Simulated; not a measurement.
# CuI, space group P6_3mc: cell relaxations under several functionals

Program: the DFT code, driven from Python.

Notebook, run cell by cell (the value of a cell's last expression is shown):

```python
import dft
import numpy as np
```

```python
def edges_and_angles(cell):
    cell = np.asarray(cell)
    a, b, c = np.linalg.norm(cell, axis=1)
    cosines = cell[1] @ cell[2] / (b * c), cell[0] @ cell[2] / (a * c), cell[0] @ cell[1] / (a * b)
    return (a, b, c, *np.degrees(np.arccos(cosines)))
```

```python
vectors = np.array([
    [4.31, 0.0, 0.0],
    [-2.155, 3.732569, 0.0],
    [0.0, 0.0, 7.09],
])
cui = (
    dft.Lattice.of(vectors)
    .atom('Cu', (1 / 3, 2 / 3, 0.0))
    .atom('Cu', (2 / 3, 1 / 3, 0.5))
    .atom('I', (1 / 3, 2 / 3, 0.385))
    .atom('I', (2 / 3, 1 / 3, 0.885))
)
```

```python
model = (
    cui.calculation()
    .kpoints(6, 6, 4, center='gamma')
    .basis(20 * dft.Ha)
    .occupations(dft.OccupationsMethod.FIXED)
    .relax(cell=True)
)

levels = [('r2scan', 'd4'), ('pbesol', 'd3bj'), ('blyp', 'd3bj')]
print('level            a       b       c    alpha   beta  gamma  V/atom  steps')
for name, dispersion in levels:
    seen = []
    run = model.functional(name, dispersion=dispersion).session().plan()
    outcome = run.execute(on_event=lambda e: seen.append(e) if e['event'] == 'relax_step' else None)
    cell = outcome.lattice.cell_ang
    label = name if dispersion == 'none' else f'{name}+{dispersion}'
    print('{:13s} {:7.4f} {:7.4f} {:7.4f} {:6.2f} {:6.2f} {:6.2f}'.format(label, *edges_and_angles(cell)), f'{abs(np.linalg.det(cell)) / len(outcome.lattice.sites):7.3f} {len(seen):5d}')
```

    level            a       b       c    alpha   beta  gamma  V/atom  steps
    r2scan+d4      4.2232  4.2232  6.9660  90.00  90.00 120.00  26.899     5
    pbesol+d3bj    4.1277  4.1277  6.8144  90.00  90.00 120.00  25.137     6
    blyp+d3bj      4.2061  4.2061  6.9819  90.00  90.00 120.00  26.742     6

From smallest to largest: PBEsol+D3BJ (25.14 Å³ an atom, -11.8 % against the start), BLYP+D3BJ (26.74 Å³ an atom, -6.2 % against the start) and r2SCAN+D4 (26.90 Å³ an atom, -5.7 % against the start). The spread is 7.0 % in volume.

Notes:
- Without a Hubbard U or exact exchange, semilocal functionals often make such 3d compounds metallic or too weakly gapped.
- The structure is a deposited one; some such entries were measured under pressure or heat, so a shift against it needn't be the functional's error alone.
- Wall time of the script: 2.9 min on 1 thread of Arm Neoverse V2 (shared host), peak memory 0.76 GiB.
